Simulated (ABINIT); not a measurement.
TaN: band structure with r2SCAN

Crystal: TaN.

```
Ta N
1.0
     0.00000    2.21132    2.21132
     2.21132    0.00000    2.21132
     2.21132    2.21132    0.00000
Ta N
1 1
Direct
  0.50000 0.50000 0.50000
  0.00000 0.00000 0.00000
```

The cell comes from a database or a generator and needn't be the stable form of this composition.

```json
{
 "Program": "ABINIT 10.8.3 (patched build)",
 "Task": "band structure",
 "Functional": "r2SCAN",
 "Potentials or basis": "JTH PAW PBE v2.0",
 "Cutoff": "844 eV",
 "k mesh": "10 × 10 × 10",
 "Occupations": "fermi-dirac, width 0.05 eV",
 "Spin": "no spin polarisation",
 "Fine-grid cutoff": "1442.2 eV"
}
```

The pressure is -3.9 GPa. The band gap on the k mesh is none (metal or under the smearing width) and the valence electrons inside the program's atomic spheres are Ta 10.69; N 2.55.

Levels at the corners of the path, in eV from the Fermi level:
| point | band 5 | band 6 | band 7 | band 8 | band 9 | band 10 | band 11 | band 12 | band 13 | band 14 |
| --- | --- | --- | --- | --- | --- | --- | --- | --- | --- | --- |
| Γ | -19.86 | -4.11 | -4.11 | -4.11 | -2.14 | -2.14 | -2.14 | 0.11 | 0.11 | 1.60 |
| X | -18.64 | -7.06 | -5.52 | -4.97 | -4.97 | 2.14 | 3.42 | 3.42 | 4.51 | 7.17 |
| W | -18.01 | -7.75 | -7.13 | -7.13 | -0.22 | -0.22 | 3.44 | 4.03 | 4.64 | 10.37 |
| K | -18.06 | -8.00 | -7.19 | -6.48 | -2.28 | 2.44 | 2.48 | 4.56 | 5.06 | 8.82 |
| Γ | -19.86 | -4.11 | -4.11 | -4.11 | -2.14 | -2.14 | -2.14 | 0.11 | 0.11 | 1.60 |
| L | -16.99 | -10.68 | -7.86 | -7.86 | 1.85 | 1.85 | 1.99 | 3.97 | 7.62 | 7.62 |
| U | -18.06 | -8.00 | -7.19 | -6.48 | -2.28 | 2.44 | 2.48 | 4.56 | 5.06 | 8.82 |
| W | -18.01 | -7.75 | -7.13 | -7.13 | -0.22 | -0.22 | 3.44 | 4.03 | 4.64 | 10.37 |
| L | -16.99 | -10.68 | -7.86 | -7.86 | 1.85 | 1.85 | 1.99 | 3.97 | 7.62 | 7.62 |
| K | -18.06 | -8.00 | -7.19 | -6.48 | -2.28 | 2.44 | 2.48 | 4.56 | 5.06 | 8.82 |

Wall time 55 s on 4 MPI ranks on Intel(R) Xeon(R) 6975P-C (Granite Rapids), on a shared host, peak memory 0.48 GiB a rank.

Caveat: the PAW data sets were made with another functional, which shifts forces and pressure a little; spin-orbit coupling is left out, which moves the levels of the heavy elements.
